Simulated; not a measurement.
# CdTe (F-43m), symmetry broken, then relaxed

Computed with DFT PBE, scalar-relativistic, plane waves, PAW. Cutoff 420 eV, Γ-centred 8×8×8 k-points, Gaussian smearing of 0.05 eV. No spin polarisation. Energies are free energies at this smearing, counted from the undisturbed cell; pressure is positive in compression.

Reference structure (relaxed at this level):

```
Cd Te
1.0
     0.00000    3.30869    3.30869
     3.30869    0.00000    3.30869
     3.30869    3.30869    0.00000
Cd Te
1 1
Direct
  0.00000 0.00000 0.00000
  0.75000 0.75000 0.75000
```

The atoms are displaced (Å, in the unstrained cell):

| atom | ux | uy | uz |
| --- | --- | --- | --- |
| Cd1 | 0.005 | 0.207 | -0.030 |
| Te2 | -0.005 | -0.207 | 0.030 |

The atoms are then relaxed in that fixed cell.

Task: Does the relaxation return to the undisturbed structure?

Result: Yes (up to a choice of domain or origin): same space group and volume, and an energy 0.0 meV/atom from it. The disturbance itself cost 162.0 meV/atom. The final space group reads F-43m (tolerance 0.05 Å) and the volume changes by 0.00 %.

Final structure:

```yaml
crystal:
  lattice:
    - [0.00000, 3.30869, 3.30869]
    - [3.30869, 0.00000, 3.30869]
    - [3.30869, 3.30869, 0.00000]
  atoms:
    - { symbol: Cd, position: [0.00001, 0.99995, 0.00004] }
    - { symbol: Te, position: [0.74999, 0.75005, 0.74996] }
```

The relaxation, step by step (energy from the first step):

| step | ΔE (meV/atom) | largest force component (eV/Å) | pressure (GPa) |
| --- | --- | --- | --- |
| 1 | 0.0 | 1.470 | n/a |
| 2 | -161.0 | 0.093 | n/a |
| 3 | -162.0 | 0.001 | n/a |
| 4 | -162.0 | 0.001 | n/a |

Wall times with 2 atoms in the input, where recorded: PBE single point (2 runs), 4.4 to 55 s each on 1 to 2 threads; PBE relaxation, 4.1 min on one thread. They ran on Intel Xeon Platinum 8259CL (Skylake/Cascade Lake) or Intel Xeon at 2.5 GHz (Skylake/Cascade Lake). Launch command of the longest: `dft run input.yaml --threads 1 --pin off --max-ram 2560MiB --backend cpu --events-out ev --progress --plain --runs-dir out`. This isn't a like-for-like benchmark. The hosts were shared, so the times are rough. The program was a development build.
